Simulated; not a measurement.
**How the field gradients follow the size of the cell in TlPF₆**

Reference cell: a COD entry, its atoms then relaxed with PBE in this cell.

```cif
data_TlPF6
_symmetry_space_group_name_H-M 'Pa-3'
_symmetry_Int_Tables_number 205
_cell_length_a 7.9400
_cell_length_b 7.9400
_cell_length_c 7.9400
_cell_angle_alpha 90.000
_cell_angle_beta 90.000
_cell_angle_gamma 90.000
loop_
_atom_site_label
_atom_site_type_symbol
_atom_site_symmetry_multiplicity
_atom_site_Wyckoff_symbol
_atom_site_fract_x
_atom_site_fract_y
_atom_site_fract_z
Tl Tl 4 b 0.5000 0.5000 0.5000
P P 4 a 0.0000 0.0000 0.0000
F F 24 d 0.1313 0.1434 0.9313
```

One atom of each set is listed.

Level of theory: DFT, PBE, plane waves and PAW, scalar-relativistic, 420 eV cutoff, Γ-centred 3×3×3 k-points, Fermi–Dirac smearing 0.02 eV.

The cell is scaled uniformly, and the ions keep their fractional positions.

Question: How do the gradients (10²¹ V/m²) respond?

Answer: 

```
V/V₀  Tl V_zz (η)     P V_zz (η)    F V_zz (η)
0.96  0.84 (0.00)  -0.052 (0.00)  18.19 (0.08)
0.98  0.81 (0.00)  -0.054 (0.00)  18.52 (0.08)
0.99  0.79 (0.00)  -0.055 (0.00)  18.69 (0.08)
1.00  0.78 (0.00)  -0.054 (0.00)  18.85 (0.08)
```

Logarithmic slopes d ln|V_zz|/d ln V over the series, for the sites that change steadily: Tl -2.0, F 0.9. Point charges on a uniformly scaled lattice would give −1; charge that moves in the bonds makes the difference.

The atoms aren't relaxed in the scaled cells (forces up to 0.73 eV/Å): every bond scales with the cell, where a real crystal would keep its stiff bonds nearly fixed.

Spin–orbit coupling is left out, which by the program's warning shifts gradients at and beside heavy atoms such as Tl by some per cent, and by up to a factor of two.

Run times: 4 timed runs behind this (inputs of 32 atoms) took 41 s to 1.7 min of wall time each, on one thread of Arm Neoverse V2. Launch command: `dft run input.yaml --threads 1 --pin off --max-ram 3072MiB --backend cpu --events-out ev --progress --plain --runs-dir out`. The hosts were shared, and the program was a development build.
